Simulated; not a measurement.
# Stress against strain in LuPt₃

```xyz
4
Lattice="4.0270 0.0000 0.0000 0.0000 4.0270 0.0000 0.0000 0.0000 4.0270" Properties=species:S:1:pos:R:3 pbc="T T T"
Lu    0.0000    0.0000    0.0000
Pt    0.0000    2.0135    2.0135
Pt    2.0135    0.0000    2.0135
Pt    2.0135    2.0135    0.0000
```

Atom numbers follow the list: Lu1, Pt2, Pt3, Pt4.

The geometry is COD entry 1523563, unchecked; take it as a test cell.

Spin polarisation is left out, and whether a magnetic state lies lower isn't shown here.

No spin–orbit coupling, which matters for the heavy atoms here.

All numbers below come from DFT, LDA, all-electron LAPW, scalar-relativistic.

Sampling and basis: a Γ-centred 8×8×8 k mesh, Fermi–Dirac smearing of 0.03 eV, basis error target 1 meV/atom, no spin polarisation.

The strain is applied along the Cartesian axes of the cell as listed (the other components stay zero). Fractional coordinates are held (clamped ions).

σ is the change of stress from the unstrained cell, whose pressure is -5.43 GPa (positive in compression); in σ tension is positive, so slopes are stress–strain coefficients at that pressure. In a metal the k mesh adds noise.

Only quantities that a quadratic follows smoothly over the whole series are listed; rougher ones are left out.

| εxx = εyy | σzz (GPa) | σxx (GPa) |
| --- | --- | --- |
| -0.0200 | -7.01 | -9.95 |
| -0.0100 | -3.36 | -4.64 |
| 0.0000 | 0.00 | 0.00 |
| 0.0200 | 5.88 | 7.60 |

(1) Fit the series and read off the stiffness at zero strain.

(2) One run, at εxx = εyy = 0.0100, is withheld. Predict its row.

Answers

(1) Least-squares fits y = p0 + p1 x + p2 x² to the rows give σzz (GPa): p1 = 322, p2 = -1400; σxx (GPa): p1 = 438, p2 = -3000. So 2 C12 = 322 GPa and C11 + C12 = 438 GPa.

(2) The fits give 3.08, 4.10; the run gave 3.09, 4.04.

Time and hardware: 5 timed runs behind this (inputs of 4 atoms) needed 4.1 to 5 min of wall time each (median 4.8 min), on one thread of Arm Neoverse V1 or Arm Neoverse V2. Launch command: `dft run input.yaml --threads 1 --pin off --max-ram 4096MiB --backend cpu --events-out ev --progress --plain --runs-dir out`. The hosts were shared, and the program was a development build.
